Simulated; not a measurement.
## MnO2: the effect of functional

The system is MnO2.

```xyz
3
Lattice="2.8180 0.0000 0.0000 -1.4090 2.4404 0.0000 0.0000 0.0000 4.5392" Properties=species:S:1:pos:R:3 pbc="T T T"
Mn    0.0000    0.0000    2.2696
O     0.0000    1.6270    3.2060
O     1.4090    0.8135    1.3332
```

Measurements of this composition are mostly on another form, of space group No. 136.

The cell isn't the ideal one: volume scaled by 0.96.

Alike in all runs:

- Program: an electronic-structure code
- Task: single point
- Potentials or basis: all-electron LAPW, scalar-relativistic
- Basis error allowed: 0.002 eV/atom
- k mesh: 11 × 11 × 6
- Occupations: fermi-dirac, width 0.05 eV
- Spin: collinear spin, ferromagnetic start
- Starting moments: [4.0, 0.0, 0.0] μB

```csv
functional,cutoff,gap on the mesh (eV),pressure (GPa),largest force (eV/Å)
LDA,429 eV (chosen from the basis error),?,?,?
PBEsol,430 eV (chosen from the basis error),0.59,6.7,0.46
r2SCAN,430 eV (chosen from the basis error),1.81,8.3,0.55
```

Problem. What does the run with functional LDA give?

Solution. gap on the mesh 0.29 eV; pressure -0.2 GPa; largest force 0.08 eV/Å.

Caveats: an odd mesh through Γ misses points on the zone boundary, where band edges often lie; a cell with one magnetic atom can't hold antiferromagnetic order, which such compounds often take.

Runs at the PBE level aren't shown here.

Wall-clock times with 3 atoms in the input: PBEsol single point, 45 s; LDA single point, 49 s; r2SCAN single point, 60 s. They ran on 4 threads of Intel Xeon at 2.5 GHz (Skylake/Cascade Lake). Launch command: `dft run input.yaml --threads 4 --pin off --max-ram 12288MiB --backend cpu --events-out ev --progress --plain --runs-dir out`. This isn't a like-for-like benchmark. The hosts were shared, and the program was a development build.
